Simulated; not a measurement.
# Strain response of Al₂InN₃

Method: DFT PBEsol, scalar-relativistic, plane waves, PAW. (420 eV cutoff, 6×6×6 k-mesh, Gaussian smearing of 0.02 eV, no spin polarisation)

The relaxed crystal:

```yaml
crystal:
  lattice:
    - [4.87859, -2.80547, 0.00000]
    - [4.87859, 2.80547, 0.00000]
    - [0.00000, 0.00000, 5.20737]
  atoms:
    - { symbol: Al, position: [0.00796, 0.33500, 0.99166] }
    - { symbol: Al, position: [0.66500, 0.99204, 0.99166] }
    - { symbol: Al, position: [0.99204, 0.66500, 0.49166] }
    - { symbol: Al, position: [0.33500, 0.00796, 0.49166] }
    - { symbol: In, position: [0.32216, 0.67784, 0.98716] }
    - { symbol: In, position: [0.67784, 0.32216, 0.48716] }
    - { symbol: N, position: [0.03539, 0.33340, 0.35624] }
    - { symbol: N, position: [0.66660, 0.96461, 0.35624] }
    - { symbol: N, position: [0.96461, 0.66660, 0.85624] }
    - { symbol: N, position: [0.33340, 0.03539, 0.85624] }
    - { symbol: N, position: [0.29999, 0.70001, 0.40504] }
    - { symbol: N, position: [0.70001, 0.29999, 0.90504] }
```

Deformation: c alone is stretched, the rest of the cell is held and the atoms relax, all within the symmetry that the strain leaves. Energies are extrapolated to zero smearing. Stress is positive in compression, on the Cartesian axes of the cell above. Gaps are Kohn–Sham gaps over the whole zone.

```tsv
strain (%)	ΔE (meV/atom)	a (Å)	b (Å)	c (Å)	σxx (GPa)	σyy (GPa)	σzz (GPa)	gap (eV)
-4.0	19.1	5.628	5.628	4.999	4.87	5.00	12.82	2.32
-2.0	4.8	5.628	5.628	5.103	2.21	2.27	6.43	2.29
+0.0	0.0	5.628	5.628	5.207	0.00	0.02	0.02	2.25
+2.0	4.6	5.628	5.628	5.312	-1.82	-1.83	-6.24	2.14
+4.0	18.4	5.628	5.628	5.416	-3.29	-3.30	-12.24	1.97
```

Cost: 5 runs of about 10 core-minutes in all, on Intel Xeon Platinum 8375C (Ice Lake) (shared hosts).